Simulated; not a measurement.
Here is a calculation.

input.yaml

```yaml
crystal:
  lattice:
    - [2.88331, -2.886104, 0.0]
    - [2.88331, 2.886104, 0.0]
    - [0.0, 0.0, 18.015617]
  atoms:
    - { symbol: La, position: [0.324427, 0.675573, 0.321424] }
    - { symbol: La, position: [0.675573, 0.324427, 0.678576] }
    - { symbol: La, position: [0.175573, 0.824427, 0.821424] }
    - { symbol: La, position: [0.824427, 0.175573, 0.178576] }
    - { symbol: S, position: [0.82452, 0.17548, 0.341108] }
    - { symbol: S, position: [0.17548, 0.82452, 0.658892] }
    - { symbol: S, position: [0.67548, 0.32452, 0.841108] }
    - { symbol: S, position: [0.32452, 0.67548, 0.158892] }
hamiltonian:
  xc: pbe
  pseudopotentials: { kind: paw }
kpoints:
  mp_grid: { grid: [7, 7, 2] }
scf:
  occupations: { method: fermi_dirac, width: 0.05 }
output:
  forces: true
  stress: true
  eigenvalues: true
```

Potentials or basis: built-in PAW.

The run is started by

```bash
$ dft run input.yaml --threads 4 --pin off --max-ram 10240MiB --backend cpu --events-out ev --progress --plain --runs-dir out
```

Q: What does it give for the band gap on the k mesh?

A: None (metal or under the smearing width).

Q: Predict the largest force.

A: 0.006 eV/Å.

Forces in eV/Å, atoms in the order of the input:
```
La   0.000  0.002  0.002
La   0.000 -0.002 -0.002
La   0.000 -0.002  0.002
La   0.000  0.002 -0.002
S    0.000  0.005 -0.003
S    0.000 -0.005  0.003
S    0.000 -0.005 -0.003
S    0.000  0.005  0.003
```

The run has no spin-orbit coupling, so splittings on La are missing.

Cost: the PBE single point behind this (8 atoms in its input) took 6.7 s (wall time) on 4 threads of Arm Neoverse V2, with a peak memory of 0.97 GiB. The host was shared, so the time is rough. The program was a development build.
